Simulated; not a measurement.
AlAs: strain and displacement

```yaml
crystal:
  lattice:
    - [0.00000, 2.83040, 2.83040]
    - [2.83040, 0.00000, 2.83040]
    - [2.83040, 2.83040, 0.00000]
  atoms:
    - { symbol: Al, position: [0.00000, 0.00000, 0.00000] }
    - { symbol: As, position: [0.75000, 0.75000, 0.75000] }
```

Atom numbers follow the list: Al1, As2.

The cell is COD entry 1540257, as deposited and not checked against the literature; nothing was relaxed.

Theory: DFT, PBE, all-electron LAPW, scalar-relativistic.

Numerical set-up: a Γ-centred 10×10×10 k mesh, Fermi–Dirac smearing of 0.05 eV, basis error target 0.5 meV/atom, no spin polarisation.

The unchanged cell is at 2.57 GPa.

Semilocal functionals give too small gaps.

x, y and z are the Cartesian axes of the cell as listed; fractional coordinates follow a strain, and an engineering shear is twice the off-diagonal strain component.

Question: One change gave: energy change +9 meV/atom; stress change (xx, yy, zz, yz, xz, xy) 0.18, 0.18, 0.13, 0.00, 0.00, 3.15 GPa, compression positive; change of the force on Al1 (0.000, 0.000, 0.335) eV/Å; gap on the k mesh 1.44 → 1.32 eV. Which change was it?
A. xy engineering shear strain of -4 %
B. equal xy, yz and zx engineering shear strains of +1 %
C. equal xy, yz and zx engineering shear strains of -1 %
D. equal xy, yz and zx engineering shear strains of -2 %
E. equal xy, yz and zx engineering shear strains of +3 %
F. atom 2 (As) moved by (0.1155, 0.1155, 0.1155) Å
G. equal xy, yz and zx engineering shear strains of -3 %
H. xy engineering shear strain of +4 %
I. equal xy, yz and zx engineering shear strains of +2 %

Answer: A. For xy engineering shear strain of +4 %: energy change +9 meV/atom; stress change (xx, yy, zz, yz, xz, xy) 0.18, 0.18, 0.13, 0.00, 0.00, -3.15 GPa, compression positive; change of the force on Al1 (0.000, 0.000, -0.335) eV/Å; gap on the k mesh 1.44 → 1.32 eV. For atom 2 (As) moved by (0.1155, 0.1155, 0.1155) Å: energy change +117 meV/atom; stress change (xx, yy, zz, yz, xz, xy) 1.41, 1.41, 1.41, 4.52, 4.52, 4.52 GPa, compression positive; change of the force on As2 (-1.495, -1.495, -1.495) eV/Å; gap on the k mesh 1.44 → 1.04 eV. For equal xy, yz and zx engineering shear strains of -3 %: energy change +16 meV/atom; stress change (xx, yy, zz, yz, xz, xy) 0.28, 0.28, 0.28, 2.53, 2.53, 2.53 GPa, compression positive; change of the force on Al1 (0.294, 0.294, 0.294) eV/Å; gap on the k mesh 1.44 → 1.32 eV. For equal xy, yz and zx engineering shear strains of -1 %: energy change +2 meV/atom; stress change (xx, yy, zz, yz, xz, xy) 0.03, 0.03, 0.03, 0.80, 0.80, 0.80 GPa, compression positive; change of the force on Al1 (0.088, 0.088, 0.088) eV/Å; gap on the k mesh 1.44 → 1.41 eV. For equal xy, yz and zx engineering shear strains of +2 %: energy change +7 meV/atom; stress change (xx, yy, zz, yz, xz, xy) 0.12, 0.12, 0.12, -1.51, -1.51, -1.51 GPa, compression positive; change of the force on Al1 (-0.150, -0.150, -0.150) eV/Å; gap on the k mesh 1.44 → 1.39 eV. For equal xy, yz and zx engineering shear strains of -2 %: energy change +7 meV/atom; stress change (xx, yy, zz, yz, xz, xy) 0.12, 0.12, 0.12, 1.65, 1.65, 1.65 GPa, compression positive; change of the force on Al1 (0.186, 0.186, 0.186) eV/Å; gap on the k mesh 1.44 → 1.37 eV. For equal xy, yz and zx engineering shear strains of +1 %: energy change +2 meV/atom; stress change (xx, yy, zz, yz, xz, xy) 0.03, 0.03, 0.03, -0.77, -0.77, -0.77 GPa, compression positive; change of the force on Al1 (-0.079, -0.079, -0.079) eV/Å; gap on the k mesh 1.44 → 1.42 eV. For equal xy, yz and zx engineering shear strains of +3 %: energy change +15 meV/atom; stress change (xx, yy, zz, yz, xz, xy) 0.26, 0.26, 0.26, -2.21, -2.21, -2.21 GPa, compression positive; change of the force on Al1 (-0.214, -0.214, -0.214) eV/Å; gap on the k mesh 1.44 → 1.35 eV.

Question: What force constant does this one finite step give for As2 along its displacement (all its periodic images move with it)?

Answer: k = −ΔF·u/|u|² = 12.95 eV/Å², so the force pulls the atom back.

Timing: 10 timed runs behind this (inputs of 2 atoms) took 16 to 55 s of wall time each (median 52 s), on one thread of Arm Neoverse V1 or Arm Neoverse V2 (where recorded). Launch command of the longest: `dft run input.yaml --threads 1 --pin off --max-ram 3072MiB --backend cpu --events-out ev --progress --plain --runs-dir out`. Some hosts were shared, and the program was a development build.
